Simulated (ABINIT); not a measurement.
## Ti: relaxation of cell and atoms with PBE

The system is Ti.

```
Ti
1.0
     2.95000    0.00000    0.00000
    -1.47500    2.55477    0.00000
     0.00000    0.00000    4.68000
Ti
2
Direct
  0.66667 0.33333 0.75000
  0.33333 0.66667 0.25000
```

```yaml
Program: ABINIT 10.8.3 (patched build)
Task: relaxation of cell and atoms
Functional: PBE
Potentials_or_basis: JTH PAW PBE v2.0
Cutoff: 408 eV
k_mesh: 10 × 10 × 6
Occupations: fermi-dirac, width 0.05 eV
Spin: no spin polarisation
Target_pressure: 30 GPa
Cell_freedom_optcell: 2
Cutoff_smearing_ecutsm_Ha: 0.5
Optimiser_ionmov: 2
Force_stop_Ha/bohr: 0.0002
Fine-grid_cutoff: 816.342 eV
```

The relaxed volume is 14.36 Å³/atom, the relaxed cell is a = 2.754 Å, b = 2.754 Å, c = 4.373 Å, α = 90.00°, β = 90.00°, γ = 120.00° and the space group after relaxing (to 0.05 Å) is P6_3/mmc (No. 194). The energy change on relaxing (the enthalpy is what falls) is +248.3 meV/atom and the ionic steps are 8. The pressure after relaxing is 30.0 GPa, the band gap on the k mesh is none (metal or under the smearing width) and the valence electrons inside the program's atomic spheres are Ti 10.42 (radii [1.2214] Å).

The path:
```
step  energy change (eV)  largest force (eV/Å)  pressure (GPa)  volume (Å³)
   1              0.0000                0.0000           -1.23        35.27
   2              0.0900                0.0000           11.03        32.01
   3              0.5821                0.0000           33.24        28.28
   4              0.4896                0.0000           29.77        28.75
   5              0.4955                0.0000           29.99        28.72
   6              0.4968                0.0000           30.04        28.72
   7              0.4975                0.0000           30.06        28.71
   8              0.4967                0.0000           30.02        28.72
```

Final structure:
```yaml
crystal:
  lattice:
    - [2.75364, 0.00000, 0.00000]
    - [-1.37682, 2.38472, 0.00000]
    - [0.00000, 0.00000, 4.37303]
  atoms:
    - { symbol: Ti, position: [0.66667, 0.33333, 0.75000] }
    - { symbol: Ti, position: [0.33333, 0.66667, 0.25000] }
```

Levels at points of the mesh, in eV from the Fermi level:
```tsv
k point	band 8	band 9	band 10	band 11	band 12	band 13	band 14	band 15	band 16
(0.00, 0.00, 0.00)	-32.09	-6.53	-3.19	0.86	0.86	1.00	1.42	1.52	1.52
(0.50, 0.00, 0.00)	-32.22	-2.81	-2.58	-2.42	-0.31	0.50	0.81	1.47	4.24
(0.00, 0.00, 0.50)	-32.18	-4.43	-4.43	0.07	0.07	0.75	0.75	0.75	0.75
(0.50, 0.00, 0.50)	-32.38	-3.10	-3.10	-1.11	-1.11	1.98	1.98	2.12	2.12
```

Wall time 120 s on 1 thread of Arm Neoverse V2 (shared host), peak memory 0.12 GiB.

Caveat: the volume moved by over 15 %.
